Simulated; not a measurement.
ZnS: lifting an adatom of Zn

ZnS, F-43m, a = 5.357 Å. The compound has several low-lying forms, and this is one of them. The program: PBEsol, PAW, 420 eV, Γ-centred 7×7×1 mesh on 7 atoms, Gaussian smearing 0.05 eV; no spin polarisation. One Zn atom per 1×1 cell of the (100) face (slab of 6 planes, Zn on top, held rigid) is raised along the normal at one place in the plane; the height is over the top plane, neighbouring adatoms stand 3.79 Å apart, and y is the energy over the lowest row.

| height (Å) | y (eV) | force (eV/Å) |
| --- | --- | --- |
| 1.02 | 0.551 | 2.26 |
| 1.27 | 0.144 | 1.04 |
| 1.57 | 0.000 | 0.00 |
| 1.87 | 0.105 | -0.65 |
| 2.27 | ? | ? |
| 2.77 | 0.907 | -0.70 |
| 3.57 | 1.237 | -0.24 |
| 4.57 | 1.381 | -0.07 |

Fit a Morse curve y = D[1 − e^(−α(z − z0))]² to the other rows, give the force constant, and predict the missing row.

Least squares gives D = 1.532 eV, α = 1.055 1/Å, z0 = 1.473 Å; the force constant is 2Dα² = 3.41 eV/Å². The computed force vanishes near 1.57 Å, not at z0, so the tail has pulled the fit off the well. At z = 2.27: e^(−α(z − z0)) = 0.4314, y = 0.495 eV and the force −2Dα e(1 − e) = -0.79 eV/Å (computed -1.03). The run gave 0.457 eV, so the fit is 0.038 eV too high, within the rms miss on the fitted rows (0.045 eV). D is the plateau of the fit; the highest row has reached 90 % of it.

Cost: 8 runs of about 5.9 core-minutes in all, on Arm Neoverse V2 (shared hosts).